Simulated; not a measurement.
Rough cost of magnetic runs on PtAu (P-6m2), 1 thread of AMD EPYC 9R45 96-Core Processor (Zen 5), on a shared host.

```
Pt Au
1.0
     2.79914    0.00000    0.00000
    -1.39957    2.42412    0.00000
     0.00000    0.00000    4.83734
Pt Au
1 1
Direct
  0.66667 0.33333 0.00000
  0.00000 0.00000 0.50000
```

| run | functional, mesh | k points solved | bands | iterations | wall time (s) | peak memory (GiB) |
| --- | --- | --- | --- | --- | --- | --- |
| LAPW: total moment held at 0.5 μB | PBEsol, 16×16×8 | 150 | 52 | 13 | 130 | 1.1 |
| PAW: total moment held at 0.05 μB | PBEsol, 16×16×8 | 150 | 23 | 9 | 9.2 | 0.52 |
| PAW: no spin polarisation | PBEsol, 16×16×8 | 150 | 23 | 7 | 4.1 | 0.43 |
| PAW: field of 300 T on the spins | PBEsol, 16×16×8 | 150 | 23 | 15 | 12 | 0.52 |
| PAW: field of 600 T on the spins | PBEsol, 16×16×8 | 150 | 23 | 15 | 13 | 0.52 |
| PAW: total moment held at 0.3 μB | PBEsol, 16×16×8 | 150 | 23 | 9 | 10 | 0.52 |
| AE-PAW: total moment held at 1.2 μB | PBEsol, 16×16×8 | 150 | 24 | 12 | 33 | 1.1 |
| LAPW: total moment held at 0.8 μB | PBEsol, 16×16×8 | 150 | 52 | 12 | 120 | 1.2 |
| LAPW: total moment held at 1.2 μB | PBEsol, 16×16×8 | 150 | 52 | 13 | 120 | 1.2 |

Q: Roughly how much dearer is an iteration by LAPW than by PAW among the runs with the first row's mesh and spin treatment (collinear)?

A: About 10 times (medians of wall time over iterations; times from a shared host are rough).
